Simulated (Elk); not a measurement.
Bi2Te3 (Tellurobismuthite):

```
Bi Te
1.0
     2.19300    1.26613   10.16567
    -2.19300    1.26613   10.16567
     0.00000   -2.53226   10.16567
Bi Te
2 3
Direct
  0.60000 0.60000 0.60000
  0.40000 0.40000 0.40000
  0.79050 0.79050 0.79050
  0.20950 0.20950 0.20950
  0.00000 0.00000 0.00000
```

Base run:

```yaml
Program: Elk 11.2.3 (patched build)
Functional: PBE
Potentials_or_basis: APW+lo
rgkmax: 8
k_mesh: 7 × 7 × 7
Occupations: fermi-dirac, width 0.05 eV
Spin: no spin polarisation
```

Its results: band gap on the k mesh 0.28 eV, direct.

**Question.** The run is repeated on the same cell with these changes: functional from PBE to TB-mBJ. What comes out?

**Answer.** Band gap on the k mesh 0.56 eV, direct.

Caveats: spin-orbit coupling is left out, which as a rule narrows the gap of such compounds by several tenths of an eV; this is a model potential without an energy functional, so only levels have meaning (some runs).

Not every run made on this cell is shown here.

Wall-clock times with 5 atoms in the input: PBE band structure, 78 s; TB-mBJ band structure, 19 min. They ran on 8 threads of Intel Xeon 6975P-C (Granite Rapids). Launch command: `OMP_NUM_THREADS=8 elk`. This isn't a like-for-like benchmark. The hosts were shared with other jobs.
